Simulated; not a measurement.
SbPH4O4F6: field gradients at two levels of theory

Cell: a Materials Project structure (computed, not necessarily an observed phase), taken as it stands.

Space group C2/c (No. 15); a = 6.7791, b = 7.8107, c = 14.3161 Å, β = 95.70°.

```csv
site,Wyckoff,site symmetry,x,y,z
Sb,4b,-1,0.5000,0.0000,0.5000
H3,8f,1,0.5420,0.4556,0.6065
H7,8f,1,0.3006,0.7965,0.8031
P,4e,2,0.5000,0.3750,0.7500
O13,8f,1,0.0099,0.0027,0.6670
O17,8f,1,0.6796,0.2514,0.7660
F21,8f,1,0.5175,0.8932,0.6232
F25,8f,1,0.5890,0.2110,0.5575
F29,8f,1,0.7693,0.9384,0.4860
```

One atom of each set is listed; the run and its k-mesh use a cell of 32 atoms with edges of 5.17, 5.17, 14.32 Å.

First run. Computed with an electronic-structure code: DFT, PBE, plane waves and PAW, scalar-relativistic, 420 eV cutoff, Γ-centred 5×5×2 k-points, Fermi–Dirac smearing 0.02 eV.

| site | V_zz (10²¹ V/m²) | η |
| --- | --- | --- |
| Sb | 4.63 | 0.24 |
| H3 | 3.62 | 0.08 |
| H7 | 3.16 | 0.08 |
| P | 2.50 | 0.50 |
| O13 | 13.28 | 0.72 |
| O17 | 12.96 | 0.66 |
| F21 | 16.37 | 0.15 |
| F25 | 17.47 | 0.00 |
| F29 | 16.72 | 0.07 |

Second run. The same atoms and settings, except that the functional is r2SCAN and the cutoff is 500 eV.

(1) What does the second run give?

Answers

(1) 

```json
{"site": "Sb", "V_zz": "4.66", "η": "0.24", "change of V_zz": "+0.03"}
{"site": "H3", "V_zz": "3.53", "η": "0.08", "change of V_zz": "-0.09"}
{"site": "H7", "V_zz": "3.06", "η": "0.09", "change of V_zz": "-0.10"}
{"site": "P", "V_zz": "2.33", "η": "0.57", "change of V_zz": "-0.17"}
{"site": "O13", "V_zz": "13.46", "η": "0.73", "change of V_zz": "+0.18"}
{"site": "O17", "V_zz": "13.15", "η": "0.67", "change of V_zz": "+0.19"}
{"site": "F21", "V_zz": "16.29", "η": "0.14", "change of V_zz": "-0.08"}
{"site": "F25", "V_zz": "17.37", "η": "0.01", "change of V_zz": "-0.10"}
{"site": "F29", "V_zz": "16.65", "η": "0.06", "change of V_zz": "-0.07"}
```

The largest change of V_zz is on O17, from 12.96 to 13.15. In per cent, |V_zz| changes by +1 on Sb, -3 on H, -7 on P, +1 on O, -1 to 0 on F (all sites that start above 0.5).

Without spin–orbit coupling (the program notes it for Sb) the gradients can shift by some per cent, and by up to a factor of two, as the program warns. With these PAW files V_zz is typically within 2 to 3 % of all-electron values, but misses above 10 % occur on Sb.
For the second run: At this cell the principal stresses reach 5 GPa in size with r2SCAN, which can matter for small gradients. The largest force is 0.7 eV/Å, so the atoms aren't at the calculated equilibrium and relaxing them would move these values.

Run times: of two timed runs behind this (inputs of 32 atoms), the shorter took 98 s of wall time and the longer 3.4 min, on one thread of Arm Neoverse V1. Launch command: `dft run input.yaml --threads 1 --pin off --max-ram 2560MiB --backend cpu --events-out ev --progress --plain --runs-dir out`. The hosts were shared, so the times are rough. The program was a development build.
